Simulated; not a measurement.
Crystal: Ti2GeC.

```
Ge Ti C
1.0
     3.08729    0.00000    0.00000
    -1.54365    2.67367    0.00000
     0.00000    0.00000   12.91561
Ge Ti C
2 4 2
Direct
  0.33333 0.66667 0.75000
  0.66667 0.33333 0.25000
  0.66667 0.33333 0.91066
  0.33333 0.66667 0.08934
  0.33333 0.66667 0.41066
  0.66667 0.33333 0.58934
  0.00000 0.00000 0.00000
  0.00000 0.00000 0.50000
```

The cell is a database's computed one.

```yaml
Program: an electronic-structure code
Task: relaxation of cell and atoms
Functional: PBEsol
Potentials_or_basis: built-in PAW
Cutoff: "420 eV (not typed: the program's choice for these potentials)"
k_mesh: 10 × 10 × 2
Occupations: fermi-dirac, width 0.05 eV
Spin: no spin polarisation
```

At the start: volume 13.33 Å³/atom.

Q: How do energy, volume and symmetry change on relaxing?

A: It ends after 5 steps and the volume is 13.02 Å³/atom (-2.3 %); space group P6_3/mmc (No. 194, to 0.05 Å).

The path:
```tsv
step	energy change (eV)	largest force (eV/Å)	volume (Å³)
1	0.0000	0.2724	106.61
2	-0.0363	0.1961	103.54
3	-0.0426	0.0200	104.11
4	-0.0427	0.0007	104.14
5	-0.0411	0.0007	104.14
```

Final structure:
```yaml
crystal:
  lattice:
    - [3.05255, 0.00000, 0.00000]
    - [-1.52628, 2.64359, 0.00000]
    - [0.00000, 0.00000, 12.90494]
  atoms:
    - { symbol: Ge, position: [0.33333, 0.66667, 0.75000] }
    - { symbol: Ge, position: [0.66667, 0.33333, 0.25000] }
    - { symbol: Ti, position: [0.66667, 0.33333, 0.91108] }
    - { symbol: Ti, position: [0.33333, 0.66667, 0.08892] }
    - { symbol: Ti, position: [0.33333, 0.66667, 0.41108] }
    - { symbol: Ti, position: [0.66667, 0.33333, 0.58892] }
    - { symbol: C, position: [0.00000, 0.00000, 0.00000] }
    - { symbol: C, position: [0.00000, 0.00000, 0.50000] }
```

Caveat: the plane-wave basis is chosen anew once the cell has moved, so the energies of steps on either side of that aren't comparable; the PAW data sets come from PBE, with cores solved anew for the run's functional, which leaves a small shift of forces and pressure.

Time and hardware: the PBEsol cell relaxation behind this (8 atoms in its input) took 12 s of wall time on 4 threads of AMD EPYC 7R43 (Zen 3), with a peak memory of 0.61 GiB. Command: `dft run input.yaml --threads 4 --pin off --max-ram 11264MiB --backend cpu --events-out ev --progress --plain --runs-dir out`. The host was shared, so the time is rough. The program was a development build.
